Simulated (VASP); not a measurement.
Crystal: BeSe.

```
CELL_PARAMETERS angstrom
0.00000 2.53500 2.53500
2.53500 0.00000 2.53500
2.53500 2.53500 0.00000
ATOMIC_POSITIONS crystal
Se 0.75000 0.75000 0.75000
Be 0.00000 0.00000 0.00000
```

```yaml
Program: VASP 6.6.1
Task: single point
Functional: PBE
Potentials_or_basis: VASP PAW PBE potentials, release 64 (Se, Be)
Cutoff: 520 eV
k_mesh: 9 × 9 × 9
Occupations: fermi-dirac, width 0.05 eV
Spin: no spin polarisation
```

On this cell: pressure 5.6 GPa; largest force zero by symmetry; band gap on the k mesh 2.61 eV, indirect (least direct gap 4.69 eV).

The same run follows on a disturbed copy (atoms moved at random, drawn with an rms of 0.05 Å):

```xyz
2
Lattice="0.0000 2.5350 2.5350 2.5350 0.0000 2.5350 2.5350 2.5350 0.0000" Properties=species:S:1:pos:R:3 pbc="T T T"
Se    3.8029    3.7601    3.8308
Be   -0.0194   -0.0015   -0.0139
```

Q: What does the disturbed cell give?

A: The energy moves by +7.8 meV/atom; pressure 5.7 GPa; largest force 0.489 eV/Å; band gap on the k mesh 2.37 eV, indirect (least direct gap 4.45 eV).

Forces on the atoms (eV/Å):
```
Se  -0.122  0.329 -0.341
Be   0.122 -0.329  0.341
```

Stress tensor (GPa, compression positive):
```
 5.78  1.14 -1.10
 1.14  5.73  0.40
-1.10  0.40  5.72
```

Caveats: an odd mesh through Γ misses points on the zone boundary, where band edges often lie.

Of two timed runs behind this (PBE single point; inputs of 2 atoms), the shorter took 23 s of wall time and the longer 2.4 min, on one MPI rank of Intel Xeon Platinum 8375C (Ice Lake). Launch command: `mpirun -np 1 vasp_std > vasp.out`. The hosts were shared, so the times are rough.
